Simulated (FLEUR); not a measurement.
## TaTi: single point with PBEsol

TaTi:

```
CELL_PARAMETERS angstrom
1.60519 -2.25854 0.00000
1.60519 2.25854 0.00000
0.00000 0.00000 4.60472
ATOMIC_POSITIONS crystal
Ta 0.00000 0.00000 0.00000
Ti 0.50000 0.50000 0.50000
```

The cell comes from a database or a generator and needn't be the stable form of this composition.

| Quantity | Value |
| --- | --- |
| Program | FLEUR MaX-R8.1 (later development tree) |
| Task | single point |
| Functional | PBEsol |
| Potentials or basis | all-electron |
| Basis | FLAPW |
| Kmax | 4.32 1/bohr |
| k mesh | 10 × 10 × 6 |
| Occupations | fermi-dirac, width 0.05 eV |
| Spin | no spin polarisation |

```
Band gap on the k mesh                                : none (metal or under the smearing width)
Valence electrons inside the program's atomic spheres : Ta 24.20; Ti 10.17 (radii Ta 2.27, Ti 2.27 bohr)
```

Levels at points of the mesh, in eV from the Fermi level:
| k point | band 15 | band 16 | band 17 | band 18 | band 19 | band 20 | band 21 | band 22 | band 23 | band 24 |
| --- | --- | --- | --- | --- | --- | --- | --- | --- | --- | --- |
| (0.00, 0.00, 0.00) | -18.56 | -7.22 | -3.62 | -1.20 | 0.81 | 0.87 | 1.05 | 1.43 | 2.92 | 3.04 |
| (0.00, 0.00, 0.50) | -18.56 | -5.87 | -4.03 | -0.71 | -0.23 | 0.15 | 0.38 | 2.53 | 2.62 | 3.00 |
| (0.00, 0.50, 0.00) | -18.58 | -3.30 | -1.76 | -1.66 | -0.74 | -0.60 | 0.12 | 2.69 | 3.35 | 4.07 |
| (0.00, 0.50, 0.50) | -18.58 | -3.86 | -3.58 | -1.32 | -0.71 | 1.37 | 1.88 | 2.96 | 3.19 | 4.21 |
| (0.50, 0.50, 0.00) | -18.58 | -4.04 | -3.25 | -2.85 | -0.95 | 1.71 | 3.18 | 3.85 | 4.40 | 5.29 |
| (0.50, 0.50, 0.50) | -18.58 | -3.34 | -2.16 | -1.68 | -0.96 | 1.22 | 1.25 | 1.82 | 2.12 | 4.41 |

Core levels (eV from the Fermi level):
```csv
atom,levels
1 Ta,"1s1/2 -67248.9, 2s1/2 -11541.8, 2p1/2 -11030.2, 2p3/2 -9760.6, 3s1/2 -2639.1, 3p1/2 -2411.8, 3p3/2 -2138.5, 4s1/2 -533.0, 3d3/2 -1754.9, 3d5/2 -1695.4, 4p1/2 -439.3, 4p3/2 -376.3, 4d3/2 -222.5, 4d5/2 -210.9"
2 Ti,"1s1/2 -4855.6, 2s1/2 -529.8, 2p1/2 -441.3, 2p3/2 -435.5"
```

It took 92 s on 1 thread of AMD EPYC 9R45 96-Core Processor (Zen 5), with other jobs on the host, peak memory 0.09 GiB.

The run has no spin-orbit coupling, so splittings on Ta are missing.
